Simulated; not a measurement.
**Gradients around a point defect in AlN with an N vacancy**

Defect: an N vacancy, cell charge +3, 31 atoms; a supercell of AlN (wurtzite type, P6_3mc) built from an entry of the Crystallography Open Database (COD), with the ions relaxed around the defect (PBE).

Space group P3m1 (No. 156); a = 6.2260, c = 9.9620 Å, γ = 120.00°.

```csv
site,Wyckoff,site symmetry,x,y,z
Al1,1a,3m.,0.0000,0.0000,0.9409
Al2,1a,3m.,0.0000,0.0000,0.5085
Al3,3d,.m.,0.9972,0.4986,0.9967
Al4,3d,.m.,0.9933,0.4966,0.5028
Al9,3d,.m.,0.1861,0.8139,0.2589
Al10,3d,.m.,0.1721,0.8279,0.7474
Al15,1c,3m.,0.6667,0.3333,0.2538
Al16,1c,3m.,0.6667,0.3333,0.7509
N17,1a,3m.,0.0000,0.0000,0.7034
N18,3d,.m.,0.9976,0.4988,0.1902
N19,3d,.m.,0.9992,0.4996,0.6903
N24,3d,.m.,0.1642,0.8358,0.4411
N25,3d,.m.,0.1687,0.8313,0.9427
N30,1c,3m.,0.6667,0.3333,0.4405
N31,1c,3m.,0.6667,0.3333,0.9419
```

One atom of each set is listed.

The vacancy sits at fractional position (0.0000, 0.0000, 0.1900).

All values are calculated (DFT, PBE, plane waves and PAW, scalar-relativistic, 420 eV cutoff, Γ-centred 4×4×2 k-points, Fermi–Dirac smearing 0.01 eV, cell charge +3), not measured.

Conventions: |V_zz| ≥ |V_yy| ≥ |V_xx|, η = (V_xx − V_yy)/V_zz, C_Q = eQV_zz/h.

Moments used: Q(27Al) = 146.6 mb; Q(14N) = 20.44 mb.

The last gradient column comes from a run on the pure host: its own cell of 4 atoms at the same lattice, PBE, 12×12×7 k-points, ions relaxed with PBE. Small differences can come from the two k-meshes. Its pressure is 4 GPa.

(1) What gradients do the nuclei at and around the defect feel?

## Answers

(1) The run is not spin-polarised.

```tsv
site	atoms alike	distance (Å)	to the next image (Å)	V_zz (10²¹ V/m²)	η	C_Q (MHz)	V_zz (η) in the pure host
Al9	3	2.12	4.65	8.65	0.03	30.7	0.48 (0.00)
Al1	1	2.48	6.70	8.22	0.00	29.2	0.48 (0.00)
N25	3	3.06	5.34	1.24	0.50	0.615	-0.017 (0.00)
N24	3	3.06	5.39	1.75	0.55	0.866	-0.017 (0.00)
N18	3	3.11	3.11	-1.96	0.87	-0.967	-0.017 (0.00)
Al2	1	3.17	6.79	0.38	0.00	1.33	0.48 (0.00)
Al15	1	3.65	3.65	-0.80	0.00	-2.84	0.48 (0.00)
Al3	3	3.66	3.66	1.85	0.35	6.57	0.48 (0.00)
N31	1	4.36	4.36	0.38	0.00	0.188	-0.017 (0.00)
N30	1	4.38	4.38	0.039	0.00	0.019	-0.017 (0.00)
Al4	3	4.40	4.40	-1.28	0.63	-4.55	0.48 (0.00)
Al10	3	4.78	5.85	1.95	0.63	6.92	0.48 (0.00)
Al16	1	5.66	5.66	0.35	0.00	1.24	0.48 (0.00)
N19	3	5.87	5.87	0.42	0.68	0.209	-0.017 (0.00)
```

The nearest sites are listed, then the nearest (where missing) and the farthest of each element: 14 of 15 sites, with |V_zz| up to 1.75 on the others.

Against the pure host, among the host's own atoms, the gradient tensor moves most on Al9 at 2.12 Å, by 8.79 along its most changed direction (V_zz from 0.48 to 8.65, now along another axis); on N19, the farthest listed (5.87 Å), it moves by 0.44. On Al9 the largest value lies along another axis than in the host, so the two V_zz can't be compared directly. On Al15 the defect's part outweighs the host's, and V_zz turns sign along the same axis.

The defect repeats with the cell of 31 atoms, so it feels its images. N18, Al15, Al3, N31, N30, Al4 and Al16 and others lie about as near to a second image as to the first, so V_zz and η there (zeros too) aren't those beside a lone defect. A uniform background compensates the cell's charge. With a gap of 0.3 eV on this mesh, small gradients can still move by 0.1 × 10²¹ V/m² or more as the k-mesh gets denser. The cell keeps the host's lattice, and with the defect in it the PBE pressure is 15 GPa (in a charged cell this depends on the convention for the mean potential). Where η is near 1 the sign of V_zz means little.

The relaxation (8 steps) took 2 min of wall time (2 min of CPU time) and 0.65 GiB at its peak, on 1 thread of Arm Neoverse V2 (aarch64; 8 cores open to the job, memory cap 3.0 GiB, no GPU), a shared host with a load of 0.3 a core.
